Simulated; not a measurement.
## KI: the effect of functional

Crystal: KI.

```xyz
2
Lattice="0.0000 3.5328 3.5328 3.5328 0.0000 3.5328 3.5328 3.5328 0.0000" Properties=species:S:1:pos:R:3 pbc="T T T"
I     3.5328    3.5328    3.5328
K     0.0000    0.0000    0.0000
```

Alike in all runs:

| Item | Value |
| --- | --- |
| Program | unnamed code |
| Task | band structure |
| Potentials or basis | all-electron LAPW, scalar-relativistic |
| Cutoff | 116 eV (chosen from the basis error) |
| Basis error allowed | 0.001 eV/atom |
| k mesh | 7 × 7 × 7 |
| Occupations | fermi-dirac, width 0.05 eV |
| Spin | no spin polarisation |

```tsv
functional	gap on the mesh (eV)	pressure (GPa)
PBE	?	?
LDA	3.60	-1.3
PBEsol	3.82	-0.3
r2SCAN	4.61	0.1
```

**Question.** What does the run with functional PBE give?

**Answer.** gap on the mesh 3.97 eV; pressure 0.6 GPa.

Caveats: spin-orbit coupling is left out, which moves the levels of the heavy elements.

Cost: 4 timed runs behind this (inputs of 2 atoms) took 7.8 to 10 s of wall time each, on one thread of Arm Neoverse V1. Of these: LDA band structure, 7.8 s; r2SCAN band structure, 10 s. Each time covers all that its run computed. The hosts were shared, and the program was a development build.
